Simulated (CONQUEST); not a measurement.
**SbPd under changes of volume**

One of the cells (20.104 Å³/atom); the others are scaled copies at fixed shape and fractional positions:

```
Sb Pd
1.0
     4.07530    0.00000    0.00000
     0.00000    5.59100    0.00000
     0.00000    0.00000    7.05863
Sb Pd
4 4
Direct
  0.00000 0.75000 0.33333
  0.50000 0.75000 0.83333
  0.00000 0.25000 0.66667
  0.50000 0.25000 0.16667
  0.00000 0.50000 0.00000
  0.50000 0.50000 0.50000
  0.00000 0.00000 0.00000
  0.50000 0.00000 0.50000
```

```yaml
Program: CONQUEST 1.3
Functional: PBE
Potentials_or_basis: PseudoDojo NC PBE, DZP, grid of 40 × 60 × 72 points
k_mesh: 6 × 4 × 3
Occupations: fermi-dirac, width 0.05 eV
Spin: no spin polarisation
```

| volume (Å³/atom) | energy over the lowest point (meV/atom) | pressure (GPa) | largest force (eV/Å) |
| --- | --- | --- | --- |
| 18.898 | 139.25 | 19.4 | 0.009 |
| 19.300 | ? | ? | ? |
| 19.702 | 62.25 | 12.0 | 0.008 |
| 20.104 | 36.31 | 8.9 | 0.010 |
| 20.506 | 17.94 | 5.9 | 0.013 |
| 20.908 | 6.18 | 3.6 | 0.005 |
| 21.310 | 0.00 | 1.4 | 0.007 |

Question: What does the run at 19.300 Å³/atom give?

Answer: Energy over the lowest point 96.15 meV/atom; pressure 15.2 GPa; largest force 0.014 eV/Å.

Worked out: A Birch-Murnaghan fit of order 3 (a polynomial in V^(-2/3)) to the other rows has its minimum at 21.57 Å³/atom, just outside them, with B0 = V·E''(V) = 104 GPa and B' = 5.0 at fixed shape and positions, which overstates the stiffness. It gives 96.13 meV/atom at 19.300 Å³/atom, against the run's 96.15, and -dE/dV = 15.3 GPa, against 15.2.

Energies are extrapolated to zero smearing.

Caveats: the basis of atomic orbitals isn't converged, which shifts pressures, moduli and gaps.

Time and hardware: 7 timed runs behind this (PBE equation of state) took 72 to 82 s of wall time each (median 73 s), on one thread of AMD EPYC 9R45 (Zen 5). Launch command: `Conquest`. The hosts were shared, so the times are rough.
